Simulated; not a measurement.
**Pt3Ge2: how the energy converges with the cutoff**

Pt3Ge2, P1, a = 3.463 Å, b = 7.535 Å, c = 6.513 Å, α, β, γ = 90.2°, 107.5°, 89.7°. The program: PBE, PAW, cutoff varied, Γ-centred 8×4×6 mesh on 10 atoms, Gaussian smearing 0.10 eV; no spin polarisation. Single points at one geometry with displaced atoms, the cutoff alone changed; ΔE is the energy at zero smearing over the run at 600 eV. The runs up to 350 eV lie under the cutoff recommended for these PAW datasets.

```
cutoff (eV)  ΔE (meV/atom)
        200        9574.66
        250        1420.92
        300         140.42
        350           9.50
        420              ?
```

Question: Assume ΔE falls exponentially with the cutoff, fit y = ln ΔE against x, the cutoff in eV, to the other rows, and predict the missing value.

Answer: y = 9.167, 7.259, 4.945, 2.251. Means x = 275.0, y = 5.9055; Σ(Δx)² = 12500, ΣΔxΔy = -576.5; the slope is their ratio. y = 18.59 − 0.04612 x, a factor of ten per 50 eV. At 420 eV this gives ΔE = 0.46 meV/atom. The run gave 1.89, a ratio of 0.24. Between neighbouring rows the decay runs from a factor of ten per 43 eV to one per 100 eV, so one exponential is only a rough guide. The fast fall gives way to a slow tail, so a fit to low cutoffs promises convergence too early.

Cost: 6 runs of about 25 core-minutes in all, on AMD EPYC (Zen 3) (shared hosts).